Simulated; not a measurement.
## SnBr2: equation of state with PBE

SnBr2:

```
Sn Br
1.0
     4.32981    0.00000    0.00000
    -2.16490    3.74973    0.00000
     0.00000    0.00000    6.55991
Sn Br
1 2
Direct
  0.00000 0.00000 0.50000
  0.33333 0.66667 0.75500
  0.66667 0.33333 0.24500
```

The cell comes from a database or a generator and needn't be the stable form of this composition.

```
Program             : unnamed code
Task                : equation of state
Functional          : PBE
Potentials or basis : built-in PAW
Cutoff              : 420 eV
Density cutoff      : 1680 eV
k mesh              : 7 × 7 × 4
Occupations         : fermi-dirac, width 0.05 eV
Spin                : no spin polarisation
```

```json
{
 "Equilibrium volume": "36.57 Å³/atom",
 "Bulk modulus at fixed shape and positions": "28 GPa",
 "Pressure derivative of the bulk modulus": "4.4"
}
```

Energy against volume, from the lowest point:
```csv
volume (Å³/atom),energy (meV/atom)
33.371,28.87
34.081,16.72
34.791,8.09
35.501,2.64
36.211,0.03
36.921,0.00
37.631,2.28
```

All runs of the series together: 13 s on 2 threads of Arm Neoverse V1 (shared host).

Caveat: the cell was scaled at fixed shape and fractional positions, which overstates the stiffness of a crystal with free parameters, most of all of layers and chains; this functional lacks dispersion, which binds the layers, so the pressure and a relaxed spacing across them are unreliable.
